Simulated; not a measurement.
Input, command and steps of a relaxation.

```yaml
crystal:
  lattice:
    - [5.6937174729, 0.0, 0.0]
    - [0.0, 5.6934019795, 0.0]
    - [0.0, 0.0, 3.9209030314]
  atoms:
    - { symbol: Ti, position: [0.2531135982, 0.2561247455, 0.5] }
    - { symbol: Ti, position: [0.2530441978, 0.7499640094, 0.5] }
    - { symbol: Ti, position: [0.7468864018, 0.2561247455, 0.5] }
    - { symbol: Ti, position: [0.7469558022, 0.7499640094, 0.5] }
    - { symbol: Pd, position: [0.5, 0.5031326878, 0.0] }
    - { symbol: Pd, position: [0.5, 0.0031231669, 0.0] }
    - { symbol: Pd, position: [0.0, 0.5031166224, 0.0] }
    - { symbol: Pd, position: [0.0, 0.003143598, 0.0] }
    - { symbol: H, position: [0.0, 0.0030841931, 0.5] }
basis:
  ecutwfc: 420
kpoints:
  mp_grid: { grid: [6, 6, 8] }
hamiltonian:
  xc: pbe
scf:
  occupations: { method: gaussian, width: 0.1 }
output:
  forces: true
  stress: true
  eigenvalues: true
relax:
  adjacent_minimum: "off"
  f_tol: 0.025
  max_steps: 70
  cell: { stress_tol: 0.12 }
```

```bash
dft run input.yaml --threads 2 --pin off --max-ram 5120MiB --backend cpu --events-out ev --progress --plain --runs-dir out
```

Method: DFT PBE, scalar-relativistic, plane waves, PAW.

Of 4 frames 4 are shown, positions in Å and forces in eV/Å; the SCF threshold varies from step to step. Steps run on the plane waves of an earlier cell, with a Pulay correction in the pressure. The basis is chosen afresh for the last frame, the zero of the energies, and can be on the way; energy and pressure step there, also at an unchanged geometry.

```xyz
9
Lattice="5.6937 0.0000 0.0000 0.0000 5.6934 0.0000 0.0000 0.0000 3.9209" Properties=species:S:1:pos:R:3:forces:R:3 pbc="T T T" step=1 free_energy_over_end_meV_per_atom=0.10 pressure_GPa=-0.21
Ti    1.4412    1.4582    1.9605   -0.0030    0.0010    0.0000
Ti    1.4408    4.2698    1.9605    0.0020    0.0020    0.0000
Ti    4.2526    1.4582    1.9605    0.0030    0.0010    0.0000
Ti    4.2530    4.2698    1.9605   -0.0020    0.0020    0.0000
Pd    2.8469    2.8645    0.0000    0.0000   -0.0010    0.0000
Pd    2.8469    0.0178    0.0000    0.0000   -0.0010    0.0000
Pd    0.0000    2.8644    0.0000    0.0000   -0.0010    0.0000
Pd    0.0000    0.0179    0.0000    0.0000   -0.0020    0.0000
H     0.0000    0.0176    1.9605    0.0000    0.0000    0.0000
9
Lattice="5.6785 0.0000 0.0000 0.0000 5.6784 0.0000 0.0000 0.0000 3.9302" Properties=species:S:1:pos:R:3:forces:R:3 pbc="T T T" step=2 free_energy_over_end_meV_per_atom=0.00 pressure_GPa=0.18
Ti    1.4373    1.4549    1.9651    0.0000   -0.0010    0.0000
Ti    1.4375    4.2585    1.9651   -0.0030    0.0010    0.0000
Ti    4.2412    1.4549    1.9651    0.0000   -0.0010    0.0000
Ti    4.2409    4.2585    1.9651    0.0030    0.0010    0.0000
Pd    2.8392    2.8567    0.0000    0.0000    0.0010    0.0000
Pd    2.8392    0.0177    0.0000    0.0000   -0.0010    0.0000
Pd    0.0000    2.8569    0.0000    0.0000   -0.0010    0.0000
Pd    0.0000    0.0175    0.0000    0.0000    0.0010    0.0000
H     0.0000    0.0173    1.9651    0.0000    0.0000    0.0000
9
Lattice="5.6793 0.0000 0.0000 0.0000 5.6793 0.0000 0.0000 0.0000 3.9344" Properties=species:S:1:pos:R:3:forces:R:3 pbc="T T T" step=3 free_energy_over_end_meV_per_atom=-0.01 pressure_GPa=-0.04
Ti    1.4376    1.4551    1.9672   -0.0010    0.0000    0.0000
Ti    1.4375    4.2593    1.9672    0.0000    0.0000    0.0000
Ti    4.2418    1.4551    1.9672    0.0010    0.0000    0.0000
Ti    4.2418    4.2593    1.9672    0.0000    0.0000    0.0000
Pd    2.8397    2.8572    0.0000    0.0000   -0.0010    0.0000
Pd    2.8397    0.0175    0.0000    0.0000    0.0010    0.0000
Pd    0.0000    2.8571    0.0000    0.0000    0.0010    0.0000
Pd    0.0000    0.0176    0.0000    0.0000   -0.0010    0.0000
H     0.0000    0.0175    1.9672    0.0000    0.0000    0.0000
9
Lattice="5.6793 0.0000 0.0000 0.0000 5.6793 0.0000 0.0000 0.0000 3.9344" Properties=species:S:1:pos:R:3:forces:R:3 pbc="T T T" step=4 free_energy_over_end_meV_per_atom=0.00 pressure_GPa=-0.04
Ti    1.4376    1.4551    1.9672    0.0000    0.0000    0.0000
Ti    1.4375    4.2593    1.9672    0.0000    0.0000    0.0000
Ti    4.2418    1.4551    1.9672    0.0000    0.0000    0.0000
Ti    4.2418    4.2593    1.9672    0.0000    0.0000    0.0000
Pd    2.8397    2.8572    0.0000    0.0000   -0.0010    0.0000
Pd    2.8397    0.0175    0.0000    0.0000    0.0010    0.0000
Pd    0.0000    2.8571    0.0000    0.0000    0.0010    0.0000
Pd    0.0000    0.0176    0.0000    0.0000   -0.0010    0.0000
H     0.0000    0.0175    1.9672    0.0000    0.0000    0.0000
```

It took 59 s on 2 threads of Intel(R) Xeon(R) 6975P-C (Granite Rapids), on a shared host, peak memory 0.83 GiB.